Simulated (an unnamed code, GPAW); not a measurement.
## A script for Al₃GaN₄ (GLLB-SC)

These are simulated results from GPAW 26.7.0, not measurements. The cell began as a database structure and was relaxed with r2SCAN in plane waves (unnamed code). It may be hypothetical. All runs are without spin polarisation.

Space group Pm (No. 6), monoclinic; a = 5.038 Å, b = 3.125 Å, c = 5.410 Å, β = 90.0° in the conventional setting, 10.65 Å³ an atom. Al is surrounded by 4 N at 1.88–1.90 Å; Al is surrounded by 4 N at 1.89–1.90 Å; Ga is surrounded by 4 N at 1.93–1.96 Å; N is surrounded by 3 Al at 1.89 Å and 1 Ga at 1.96 Å; N is surrounded by 4 Al at 1.90 Å; N is surrounded by 2 Al at 1.88–1.89 Å and 2 Ga at 1.93 Å; N is surrounded by 3 Al at 1.89–1.90 Å and 1 Ga at 1.94 Å.

GLLB-SC is a model potential. Its fundamental gap is the Kohn-Sham gap plus a derivative discontinuity, which the script evaluates at the band edges among the listed k points. Its total energy isn't variational and serves nothing here.

run.py reads:

```python
import json
from ase import Atoms
from gpaw import GPAW, PW, FermiDirac

atoms = Atoms(['Al', 'Al', 'Al', 'Ga', 'N', 'N', 'N', 'N'],
              cell=[[5.0381685, 0.0, 3.43e-06], [0.0, 3.12496848, 0.0], [-0.00335264, 0.0, 5.41043663]],
              scaled_positions=[[0.500249413, 0.5, 0.167266342], [0.000670333, 0.5, 0.834913103], [0.001004783, 0.0, 0.331632289], [0.499487307, 0.0, 0.666204476], [0.110697226, 0.0, 0.666316073], [0.122667062, 0.5, 0.167127175], [0.625404014, 0.5, 0.840678688], [0.62341886, 0.0, 0.325862853]],
              pbc=True)
calc = GPAW(mode=PW(400), xc='GLLBSC', kpts={'size': (4, 6, 4), 'gamma': True},
            occupations=FermiDirac(0.02), maxiter=100, legacy_gpaw=True, txt='gpaw.txt')
atoms.calc = calc
res = {'energy': atoms.get_potential_energy(force_consistent=True)}
res['electrons'] = calc.get_number_of_electrons()
res['k'] = calc.get_ibz_k_points().tolist()
res['levels'] = [calc.get_eigenvalues(kpt=i).tolist() for i in range(len(res['k']))]
points = [[0.0, 0.0, 0.0], [0.0, 0.5, 0.0], [0.0, 0.5, 0.5], [0.0, 0.0, 0.5], [-0.5, 0.0, 0.5], [-0.5, 0.5, 0.5], [-0.5, 0.5, 0.0], [-0.5, 0.0, 0.0], [0.0, -0.015625, 0.0]]
bands = calc.fixed_density(kpts=points, symmetry='off', nbands=round(res['electrons']) // 2 + 6, convergence={'bands': -2}, txt='bands.txt')
res['points'] = [bands.get_eigenvalues(kpt=i).tolist() for i in range(len(points))]
homo, lumo = bands.get_homo_lumo()
potential = calc.hamiltonian.xc.response.calculate_discontinuity_potential(homo, lumo)
res['discontinuity'] = bands.hamiltonian.xc.response.calculate_discontinuity(potential)
json.dump(res, open('results.json', 'w'))
print('free energy (eV):', round(res['energy'], 5))
```

Command: `python run.py`.

The log gpaw.txt, trimmed of paths, versions and times, then the last line on the terminal. An iter line gives the energy in eV and the logarithms of the changes of orbitals (plane waves alone) and density (c: converged):

```
___ ___ ___ _ _ _
 |   |   |_  | | | |

 | | | | | . | | | |

 |__ |  _|___|_____|  26.7.0
 |___|_|

Input parameters:
  kpts: {gamma: True,
         size: (4, 6, 4)}
  maxiter: 100
  mode: {ecut: 400.0,
         name: pw}
  occupations: {fixmagmom: False,
                name: fermi-dirac,
                width: 0.02}
  xc: GLLBSC

System changes: positions, numbers, cell, pbc, initial_charges, initial_magmoms

Initialize ...

species:
  Al:
    name:    Aluminium
    Z:       13.0
    valence: 3
    core:    10
    charge:  0.0  # [|e|]
    compensation charges:
      type: gauss
      rc: 0.34  # [Å]
      lmax: 2
    cutoffs:
      filter: 1.91  # [Å]
      core: 2.36  # [Å]
    projectors
    | kind |    occ | energy [eV] | rcut [Å] |

    |------|--------|-------------|----------|

    |   3s |  2.000 |      -7.950 |    1.085 |

    |   3p |  1.000 |      -3.225 |    1.085 |

    |    s |        |      19.261 |    1.085 |

    |    p |        |      23.986 |    1.085 |

    |    d |        |       0.000 |    1.085 |

    Using partial waves for Al as LCAO basis

  Ga:
    name:    Gallium
    Z:       31.0
    valence: 3
    core:    28
    charge:  0.0  # [|e|]
    compensation charges:
      type: gauss
      rc: 0.37  # [Å]
      lmax: 2
    cutoffs:
      filter: 2.06  # [Å]
      core: 4.02  # [Å]
    projectors
    | kind |    occ | energy [eV] | rcut [Å] |

    |------|--------|-------------|----------|

    |   4s |  2.000 |      -9.380 |    1.164 |

    |   4p |  1.000 |      -3.146 |    1.164 |

    |    s |        |      17.831 |    1.164 |

    |    p |        |      24.065 |    1.164 |

    |    d |        |       0.000 |    1.164 |

    Using partial waves for Ga as LCAO basis

  N:
    name:    Nitrogen
    Z:       7.0
    valence: 5
    core:    2
    charge:  0.0  # [|e|]
    compensation charges:
      type: gauss
      rc: 0.18  # [Å]
      lmax: 2
    cutoffs:
      filter: 1.11  # [Å]
      core: 0.96  # [Å]
    projectors
    | kind |    occ | energy [eV] | rcut [Å] |

    |------|--------|-------------|----------|

    |   2s |  2.000 |     -22.351 |    0.603 |

    |   2p |  3.000 |     -10.227 |    0.529 |

    |    s |        |       4.860 |    0.603 |

    |    p |        |      16.985 |    0.529 |

    |    d |        |       0.000 |    0.577 |

    Using partial waves for N as LCAO basis

Reference energy: -78515.579107  # eV

Spin-paired calculation

Convergence criteria:
 Maximum [total energy] change in last 3 cyles: 0.0005 eV / valence electron
 Maximum integral of absolute [dens]ity change: 0.0001 electrons / valence electron
 Maximum integral of absolute [eigenst]ate change: 4e-08 eV^2 / valence electron
 Maximum number of scf [iter]ations: 100
 (Square brackets indicate name in SCF output, whereas a 'c' in
 the SCF output indicates the quantity has converged.)

Symmetries present (total): 2

  ( 1  0  0)  ( 1  0  0)
  ( 0  1  0)  ( 0 -1  0)
  ( 0  0  1)  ( 0  0  1)

96 k-points: 4 x 6 x 4 Monkhorst-Pack grid + [1/8,1/12,1/8]
40 k-points in the irreducible part of the Brillouin zone
       k-points in crystal coordinates                weights
   0:     0.00000000    0.00000000    0.00000000          1/96
   1:     0.00000000    0.00000000    0.25000000          2/96
   2:     0.00000000    0.00000000    0.50000000          1/96
   3:     0.00000000    0.16666667    0.00000000          2/96
   4:     0.00000000    0.16666667    0.25000000          4/96
   5:     0.00000000    0.16666667    0.50000000          2/96
   6:     0.00000000    0.33333333    0.00000000          2/96
   7:     0.00000000    0.33333333    0.25000000          4/96
   8:     0.00000000    0.33333333    0.50000000          2/96
   9:     0.00000000    0.50000000    0.00000000          1/96
          ...
  39:     0.50000000    0.50000000    0.50000000          1/96

Wave functions: Plane wave expansion
  Cutoff energy: 400.000 eV
  Number of coefficients (min, max): 1526, 1569
  Pulay-stress correction: 0.000000 eV/Ang^3 (de/decut=0.000000)
  Using FFTW library
  ScaLapack parameters: grid=1x1, blocksize=None
  Wavefunction extrapolation:
    Improved wavefunction reuse through dual PAW basis

Occupation numbers: Fermi-Dirac:
  width: 0.0200  # eV

Eigensolver
   Davidson(niter=2)

Densities:
  Coarse grid: 24*15*25 grid
  Fine grid: 48*30*50 grid
  Total Charge: 0.000000

Density mixing:
  Method: separate
  Backend: msr1
  Linear mixing parameter: 0.05
  old densities: 10
  Width of damping distribution: 1.1
  Damping of long wavelength oscillations: 20

Hamiltonian:
  XC and Coulomb potentials evaluated on a 48*30*50 grid
  Using the GLLBSC Exchange-Correlation functional
  External potential:
    NoExternalPotential

XC parameters: GLLBSC functional being used consists of
  -----------------------------------------------------------------------
  | Weight | Module     | Description                                   |

  -----------------------------------------------------------------------
  |  1.000 | SCREENING  | GGA_X_PBE_SOL with 2 nearest neighbor stencil |

  |  1.000 | RESPONSE   | eps=0.0500 eV                                 |

  |  1.000 | XC         | GGA_C_PBE_SOL with 2 nearest neighbor stencil |

  -----------------------------------------------------------------------

Total number of cores used: 1

Number of atoms: 8
Number of atomic orbitals: 32
Number of bands in calculation: 24
Number of valence electrons: 32
Bands to converge: occupied

... initialized

Initializing position-dependent things.

Density initialized from atomic densities
Creating initial wave functions:
  24 bands from LCAO basis set
Positions:
   0 Al     2.519780    1.562484    0.904986    ( 0.0000,  0.0000,  0.0000)
   1 Al     0.000578    1.562484    4.517244    ( 0.0000,  0.0000,  0.0000)
   2 Al     0.003950    0.000000    1.794275    ( 0.0000,  0.0000,  0.0000)
   3 Ga     2.514268    0.000000    3.604459    ( 0.0000,  0.0000,  0.0000)
   4 N      0.555477    0.000000    3.605061    ( 0.0000,  0.0000,  0.0000)
   5 N      0.617457    1.562484    0.904231    ( 0.0000,  0.0000,  0.0000)
   6 N      3.148072    1.562484    4.548441    ( 0.0000,  0.0000,  0.0000)
   7 N      3.139797    0.000000    1.763062    ( 0.0000,  0.0000,  0.0000)

Unit cell:
           periodic     x           y           z      points  spacing
  1. axis:    yes    5.038169    0.000000    0.000003    24     0.2099
  2. axis:    yes    0.000000    3.124968    0.000000    15     0.2083
  3. axis:    yes   -0.003353    0.000000    5.410437    25     0.2164

  Lengths:   5.038169   3.124968   5.410438
  Angles:   90.000000  90.035465  90.000000

Effective grid spacing dv^(1/3) = 0.2115

iter:   1   -64.176430
iter:   2   -62.947423   -1.56  -0.52
iter:   3   -50.205316   -0.02  -0.55
iter:   4   -50.933516   -1.68  -1.14
iter:   5   -51.743043   -1.28  -1.33
iter:   6   -50.546912   -1.65  -1.29
iter:   7   -50.435803   -2.59  -2.04
iter:   8   -50.485235   -3.70  -2.57
iter:   9   -50.480042   -4.35  -2.84
iter:  10   -50.478508c  -4.79  -3.29
iter:  11   -50.481736c  -5.49  -3.40
iter:  12   -50.484340c  -6.08  -3.74
iter:  13   -50.485264c  -6.43  -4.06c
iter:  14   -50.484794c  -7.33  -4.57c
iter:  15   -50.484909c  -7.63c -4.66c

Converged after 15 iterations.

Energy contributions relative to reference atoms: (reference = -78515.579107)

Kinetic:        +66.256890
Potential:      -43.923174
External:        +0.000000
XC:             -72.798732
Entropy (-ST):   -0.000000
Local:           -0.019893
SIC:             +0.000000
--------------------------
Free energy:    -50.484909
Extrapolated:   -50.484909

GLLBSC response reference energy: 4.47457 eV (from HOMO)

Showing only first 2 kpts
 Kpt  Band  Eigenvalues  Occupancy
  0    14      4.45779    2.00000
  0    15      4.47452    2.00000
  0    16      8.19205    0.00000
  0    17     10.80078    0.00000

  1    14      4.40952    2.00000
  1    15      4.41321    2.00000
  1    16      9.10905    0.00000
  1    17     11.07578    0.00000

Fermi level: 5.71821

Gap: 3.718 eV
Transition (v -> c):
  (s=0, k=0, n=15, [0.00, 0.00, 0.00]) -> (s=0, k=0, n=16, [0.00, 0.00, 0.00])
No difference between direct/indirect transitions

free energy (eV): -50.48491
```

The gap in the log is over the mesh alone; results.json adds the listed points. GLLB-SC gives a gap of 5.19 eV (3.707 eV Kohn-Sham over the listed points plus 1.478 eV discontinuity). On the same cell, plane-wave PBE (unnamed code, 6×8×6 k points and the special points) gives a gap of 3.58 eV and r2SCAN a gap of 4.15 eV; on shared hosts these took about 32 and 70 core-seconds on the 8-atom cell. Semilocal gaps usually lie below measured ones.

The runs are scalar-relativistic, without spin-orbit coupling.
